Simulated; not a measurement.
Method: DFT PBE, scalar-relativistic, plane waves, PAW. Settings: cutoff 420 eV, Γ-centred meshes spaced at most about 0.3 Å⁻¹, and about 0.25 Å⁻¹ or finer for metals (2π included), Gaussian smearing. No spin polarisation.

All energies are static (0 K, no zero-point motion).

Two relaxed structures of TiS3:

A.

```
Ti S
1.0
     3.10024    0.00000    0.00000
     0.00000    3.10024    0.00000
     0.00000    0.00000    7.38836
Ti S
1 3
Direct
  0.00000 0.00000 0.00000
  0.50000 0.50000 0.81514
  0.50000 0.50000 0.18487
  0.50000 0.50000 0.50000
```

B.

```
Ti S
1.0
     5.43137    0.00000    0.00000
    -2.71569    4.70371    0.00000
     0.00000    0.00000    6.25833
Ti S
2 6
Direct
  0.00000 0.00000 0.00000
  0.00000 0.00000 0.50000
  0.00000 0.33844 0.25000
  0.66156 0.00000 0.75000
  0.00000 0.66156 0.75000
  0.33844 0.00000 0.25000
  0.66156 0.66156 0.25000
  0.33844 0.33844 0.75000
```

Question: Which form is favoured at zero pressure, and by what margin per atom?

Answer: They are level within the accuracy (under 1 meV/atom apart). A has space group P4/mmm (No. 123), 17.8 Å³/atom and no gap on its mesh; B has space group P6_3/mcm (No. 193), 20.0 Å³/atom and no gap. Counting S atoms around Ti (those within 1.25 times the shortest such distance or 1.15 times the sum of covalent radii), A has Ti 8 and B has Ti 6. A holds S–S units of three or more atoms (shortest 2.33 Å); in B the shortest S–S distance is 3.11 Å. Both come from invented guesses. The lowest form computed isn't among them: it has space group P2_1/m (No. 11), 20.8 Å³/atom, is reached from a measured cell (COD) and lies 0.50 eV/atom below the best shown.

For metals, differences of a few meV/atom aren't resolved. Weakly bound directions are ill-defined at this level, which has no dispersion term (P6_3/mcm), and this can change margins and order among such cells. Cells relaxed within their symmetry can be saddle points. Some structure types and database cells were kept out of the candidates from the start, so a known form may be missing.
